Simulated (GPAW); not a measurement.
A run of GPAW 26.7.0 is set up as follows.

run.py

```python
from ase.calculators.mixing import SumCalculator
from ase.eos import EquationOfState
from ase.io import Trajectory, read
from ase.units import GPa
from dftd3.ase import DFTD3
from gpaw import GPAW, PW

atoms = read('TePb.cif')

traj = Trajectory('eos.traj', 'w')
volumes, energies = [], []
for x in [0.94, 0.96, 0.98, 1.0, 1.02, 1.04, 1.06]:
    a = atoms.copy()
    a.set_cell(atoms.cell * x**(1 / 3), scale_atoms=True)
    calc = GPAW(mode=PW(600),
                xc='MGGA_X_SCAN+MGGA_C_SCAN',
                kpts={'size': (6, 6, 6), 'gamma': True},
                occupations={'name': 'fermi-dirac', 'width': 0.05},
                nbands=19,
                convergence={'density': 1e-05, 'energy': 1e-05},
                maxiter=150,
                txt=f'eos-{x:.2f}.txt')
    a.calc = SumCalculator([calc, DFTD3(method='scan', damping='d3bj')])
    energies.append(a.get_potential_energy())
    volumes.append(a.get_volume())
    p = -a.get_stress()[:3].mean() / GPa
    calc.write(f'eos-{x:.2f}.gpw')
    traj.write(a)
    print(f'{x:.2f} {volumes[-1]:10.4f} A^3 {energies[-1]:14.6f} eV {p:9.3f} GPa', flush=True)

v0, e0, B = EquationOfState(volumes, energies, eos='birchmurnaghan').fit()
print(f'V0 = {v0:.4f} A^3, E0 = {e0:.6f} eV, B0 = {B / GPa:.2f} GPa')
```

TePb.cif

```cif
data_TePb
_cell_length_a 4.56932402
_cell_length_b 4.56932402
_cell_length_c 4.56932402
_cell_angle_alpha 60.00000000
_cell_angle_beta 60.00000000
_cell_angle_gamma 60.00000000
_space_group_name_H-M_alt 'P1'
_space_group_name_Hall 'P 1'
_space_group_IT_number 1
loop_
_space_group_symop_operation_xyz
'x,y,z'
loop_
_atom_site_label
_atom_site_type_symbol
_atom_site_symmetry_multiplicity
_atom_site_Wyckoff_symbol
_atom_site_fract_x
_atom_site_fract_y
_atom_site_fract_z
_atom_site_occupancy
Pb1 Pb 1 a 0.0000000000 0.0000000000 0.0000000000 1
Te1 Te 1 a 0.5000000000 0.5000000000 0.5000000000 1
```

Potentials or basis: GPAW PAW data sets (gpaw-data 1.2.1), pw.

The run is started by

```console
$ OMP_NUM_THREADS=1 python run.py
```

(1) Predict the equilibrium volume.

(2) What does it give for the bulk modulus?

## Answers

(1) 33.73 Å³/atom (rough: see the caveat).

(2) 43 GPa (rough).

Caveat: the PAW data sets were made with another functional, which shifts forces and pressure a little.

Cost: the SCAN+D3(BJ) equation of state behind this (2 atoms in its input) took 7.1 min (wall time) on one thread of Arm Neoverse V1. The host was shared, so the time is rough.
